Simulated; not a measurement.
The system is WO3.

```
CELL_PARAMETERS angstrom
7.29800 0.00000 0.00000
-3.64900 6.32025 0.00000
0.00000 0.00000 3.89900
ATOMIC_POSITIONS crystal
W 0.00000 0.50000 0.00000
W 0.50000 0.50000 0.00000
W 0.50000 0.00000 0.00000
O 0.42400 0.21200 0.00000
O 0.21200 0.78800 0.00000
O 0.78800 0.57600 0.00000
O 0.57600 0.78800 0.00000
O 0.78800 0.21200 0.00000
O 0.21200 0.42400 0.00000
O 0.00000 0.50000 0.50000
O 0.50000 0.50000 0.50000
O 0.50000 0.00000 0.50000
```

| Item | Value |
| --- | --- |
| Program | unnamed code |
| Task | relaxation of cell and atoms |
| Functional | PBEsol |
| Potentials or basis | built-in PAW |
| Cutoff | 420 eV (not typed: the program's choice for these potentials) |
| k mesh | 3 × 3 × 5 |
| Occupations | fermi-dirac, width 0.05 eV |
| Spin | no spin polarisation |
| Hubbard terms | W d U = 2 eV |

At the start: volume 14.99 Å³/atom.

Problem. How do energy, volume and symmetry change on relaxing?

Solution. It ends after 7 steps and the volume is 14.98 Å³/atom (-0.1 %); space group P6/mmm (No. 191, to 0.05 Å).

The path:
```csv
step,energy change (eV),largest force (eV/Å),volume (Å³)
1,0.0000,0.1201,179.84
2,-0.2705,0.0553,179.62
3,-0.2711,0.0038,179.72
4,-0.2712,0.0000,179.69
5,-0.2748,0.0001,179.69
6,-0.2747,0.0002,179.73
7,-0.2750,0.0002,179.73
```

Final structure:
```yaml
crystal:
  lattice:
    - [7.39015, 0.00000, 0.00000]
    - [-3.69508, 6.40006, 0.00000]
    - [0.00000, 0.00000, 3.80007]
  atoms:
    - { symbol: W, position: [0.00000, 0.50000, 0.00000] }
    - { symbol: W, position: [0.50000, 0.50000, 0.00000] }
    - { symbol: W, position: [0.50000, 0.00000, 0.00000] }
    - { symbol: O, position: [0.42901, 0.21451, 0.00000] }
    - { symbol: O, position: [0.21451, 0.78549, 0.00000] }
    - { symbol: O, position: [0.78549, 0.57099, 0.00000] }
    - { symbol: O, position: [0.57099, 0.78549, 0.00000] }
    - { symbol: O, position: [0.78549, 0.21451, 0.00000] }
    - { symbol: O, position: [0.21451, 0.42901, 0.00000] }
    - { symbol: O, position: [0.00000, 0.50000, 0.50000] }
    - { symbol: O, position: [0.50000, 0.50000, 0.50000] }
    - { symbol: O, position: [0.50000, 0.00000, 0.50000] }
```

Caveat: the plane-wave basis is chosen anew once the cell has moved, so the energies of steps on either side of that aren't comparable; the pressure holds a Pulay correction of +0.6 GPa for the finite cutoff; the PAW data sets come from PBE, with cores solved anew for the run's functional, which leaves a small shift of forces and pressure.

A run of the PBEsol+U cell relaxation behind this (12 atoms in its input) took 17 s of wall time on 4 threads of Arm Neoverse V1, with a peak memory of 0.62 GiB. The command was `dft run input.yaml --threads 4 --pin off --max-ram 11264MiB --backend cpu --events-out ev --progress --plain --runs-dir out`. The host was shared with other jobs. The program was a development build.
